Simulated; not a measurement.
# CuCl: levels along high-symmetry lines

```
CELL_PARAMETERS angstrom
0.00000 2.71010 2.71010
2.71010 0.00000 2.71010
2.71010 2.71010 0.00000
ATOMIC_POSITIONS crystal
Cu 0.00000 0.00000 0.00000
Cl 0.75000 0.75000 0.75000
```

Atoms are numbered in the order listed.

Conventional cell: a = 5.420 Å, b = 5.420 Å, c = 5.420 Å, α = 90.00°, β = 90.00°, γ = 90.00°. Around Cu (atom 1) lie 4 Cl at 2.35 Å. Cl (atom 2) has 4 Cu at 2.35 Å as nearest neighbours.

The cell is COD entry 9013925, as deposited and not checked against the literature; nothing was relaxed.

The calculation used DFT, r2SCAN, all-electron LAPW, scalar-relativistic.

Numerical set-up: a Γ-centred 13×13×13 k mesh, Fermi–Dirac smearing of 0.05 eV, basis error target 0.25 meV/atom, no spin polarisation.

Points in fractions of the reciprocal vectors of this cell: Γ (0, 0, 0), X (-0.5, -0.5, 0), U (-0.375, -0.375, 0.25), K (-0.375, 0, 0.375), L (0, 0, 0.5), W (-0.5, -0.25, 0.25). The path runs Γ–X–U–K–Γ–L–W–X. Energies are in eV from the top of the valence band; (×n) counts levels within 4 meV of each other, which need not be degenerate by symmetry.

(1) Metal or insulator at this level of theory?

(2) Tabulate bands 13 to 19, counted from the lowest band of the run, along the path.

Answers

(1) An insulator or semiconductor: gap 0.89 eV, direct at Γ.

(2) 
```tsv
k (1/Å)	point	band 13	band 14	band 15	band 16	band 17	band 18	band 19
0.00	Γ	-1.46	-1.46	0.00	0.00	0.00	0.89	7.11
0.23		-1.49	-1.44	-0.20	-0.12	-0.12	1.48	6.64
0.46		-1.58	-1.39	-0.46	-0.42	-0.42	2.61	5.75
0.70		-1.66	-1.33	-0.76	-0.75	-0.75	3.54	5.07
0.93		-1.65	-1.29	-1.11	-0.99	-0.99	3.72	4.85
1.16	X	-1.58	-1.33	-1.27	-1.08	-1.08	3.67	4.81
1.24		-1.59	-1.35	-1.28	-1.07	-1.06	3.72	4.84
1.32		-1.60	-1.37	-1.30	-1.04	-1.03	3.86	4.94
1.41		-1.63	-1.37	-1.32	-1.00	-0.99	4.06	5.11
1.49		-1.67	-1.35	-1.34	-0.99	-0.93	4.28	5.31
1.57	U	-1.68	-1.38	-1.30	-1.00	-0.86	4.49	5.49
1.71		-1.67	-1.43	-1.28	-1.02	-0.80	4.75	5.56
1.85		-1.64	-1.48	-1.27	-1.04	-0.75	5.20	5.52
1.99		-1.64	-1.48	-1.27	-1.04	-0.75	5.20	5.52
2.14		-1.67	-1.43	-1.28	-1.02	-0.80	4.75	5.56
2.28	K	-1.68	-1.38	-1.30	-1.00	-0.86	4.49	5.49
2.52		-1.59	-1.47	-1.14	-1.04	-0.62	4.84	5.73
2.77		-1.52	-1.40	-1.07	-0.85	-0.37	4.00	6.34
3.02		-1.52	-1.42	-0.68	-0.52	-0.16	2.72	6.31
3.26		-1.48	-1.45	-0.29	-0.15	-0.04	1.52	6.73
3.51	Γ	-1.46	-1.46	0.00	0.00	0.00	0.89	7.11
3.71		-1.46	-1.46	-0.24	-0.05	-0.05	1.34	6.86
3.91		-1.47	-1.47	-0.62	-0.17	-0.17	2.17	6.46
4.11		-1.45	-1.45	-0.98	-0.34	-0.34	2.89	6.44
4.31		-1.41	-1.41	-1.24	-0.49	-0.49	3.22	6.86
4.51	L	-1.38	-1.38	-1.33	-0.56	-0.56	3.28	7.14
4.68		-1.42	-1.39	-1.32	-0.63	-0.58	3.55	6.71
4.84		-1.51	-1.41	-1.29	-0.79	-0.64	4.19	6.10
5.00		-1.60	-1.45	-1.27	-0.96	-0.70	4.94	5.63
5.17		-1.64	-1.51	-1.27	-1.06	-0.75	5.35	5.50
5.33	W	-1.65	-1.55	-1.28	-1.09	-0.77	5.27	5.68
5.45		-1.64	-1.54	-1.28	-1.09	-0.79	5.02	5.57
5.56		-1.63	-1.50	-1.28	-1.09	-0.84	4.53	5.32
5.68		-1.61	-1.44	-1.28	-1.09	-0.93	4.08	5.06
5.80		-1.59	-1.37	-1.28	-1.08	-1.03	3.77	4.87
5.91	X	-1.58	-1.33	-1.27	-1.08	-1.08	3.67	4.81
```

Cost: the run behind this (2 atoms in its input) took 21 s of wall time on one thread of Intel Xeon 6975P-C (Granite Rapids), with a peak memory of 0.54 GiB. Launch command: `dft run input.yaml --threads 1 --pin off --max-ram 2048MiB --backend cpu --events-out ev --progress --plain --runs-dir out`. The host was shared with other jobs. The program was a development build.
